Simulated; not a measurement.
Geometry optimisation: input, command and trajectory.

```yaml
crystal:
  lattice:
    - [3.559, 0.0, 0.0]
    - [0.0, 3.559, 0.0]
    - [0.0, 0.0, 3.559]
  atoms:
    - { symbol: "Y", position: [0.5, 0.5, 0.5] }
    - { symbol: Au, position: [0.0, 0.0, 0.0] }
basis:
  ecutwfc: 420
kpoints:
  mp_grid: { grid: [12, 12, 12] }
hamiltonian:
  xc: pbe
scf:
  occupations: { method: gaussian, width: 0.1 }
output:
  forces: true
  stress: true
  eigenvalues: true
relax:
  adjacent_minimum: "off"
  f_tol: 0.005
  max_steps: 80
  cell: { stress_tol: 0.05 }
```

```bash
dft run input.yaml --threads 1 --pin off --max-ram 2560MiB --backend cpu --events-out ev --progress --plain --runs-dir out
```

Method: DFT PBE, scalar-relativistic, plane waves, PAW.

Of 5 frames 5 are shown, positions in Å and forces in eV/Å; the SCF threshold varies from step to step. Steps run on the plane waves of an earlier cell, with a Pulay correction in the pressure. The basis is chosen afresh for the last frame, the zero of the energies, and at times for earlier ones too; energy and pressure step there, also at an unchanged geometry. The mark taken_back stands on steps that the optimiser undid.

```xyz
2
Lattice="3.5590 0.0000 0.0000 0.0000 3.5590 0.0000 0.0000 0.0000 3.5590" Properties=species:S:1:pos:R:3:forces:R:3 pbc="T T T" step=1 free_energy_over_end_meV_per_atom=9.45 pressure_GPa=3.59
Y     1.7795    1.7795    1.7795    0.0000    0.0000    0.0000
Au    0.0000    0.0000    0.0000    0.0000    0.0000    0.0000
2
Lattice="3.6541 0.0000 0.0000 0.0000 3.6541 0.0000 0.0000 0.0000 3.6541" Properties=species:S:1:pos:R:3:forces:R:3 pbc="T T T" step=2 free_energy_over_end_meV_per_atom=10.59 pressure_GPa=-3.24 taken_back
Y     1.8270    1.8270    1.8270    0.0000    0.0000    0.0000
Au    0.0000    0.0000    0.0000    0.0000    0.0000    0.0000
2
Lattice="3.6053 0.0000 0.0000 0.0000 3.6053 0.0000 0.0000 0.0000 3.6053" Properties=species:S:1:pos:R:3:forces:R:3 pbc="T T T" step=3 free_energy_over_end_meV_per_atom=0.14 pressure_GPa=-0.07
Y     1.8027    1.8027    1.8027    0.0000    0.0000    0.0000
Au    0.0000    0.0000    0.0000    0.0000    0.0000    0.0000
2
Lattice="3.6045 0.0000 0.0000 0.0000 3.6045 0.0000 0.0000 0.0000 3.6045" Properties=species:S:1:pos:R:3:forces:R:3 pbc="T T T" step=4 free_energy_over_end_meV_per_atom=0.14 pressure_GPa=0.00
Y     1.8022    1.8022    1.8022    0.0000    0.0000    0.0000
Au    0.0000    0.0000    0.0000    0.0000    0.0000    0.0000
2
Lattice="3.6045 0.0000 0.0000 0.0000 3.6045 0.0000 0.0000 0.0000 3.6045" Properties=species:S:1:pos:R:3:forces:R:3 pbc="T T T" step=5 free_energy_over_end_meV_per_atom=0.00 pressure_GPa=-0.01
Y     1.8022    1.8022    1.8022    0.0000    0.0000    0.0000
Au    0.0000    0.0000    0.0000    0.0000    0.0000    0.0000
```

The run took 49 s on 1 thread of Intel(R) Xeon(R) Processor @ 2.50GHz (Skylake/Cascade Lake) (shared host), peak memory 0.4 GiB.

Spin–orbit coupling is left out, which can shift energies with elements as heavy as these.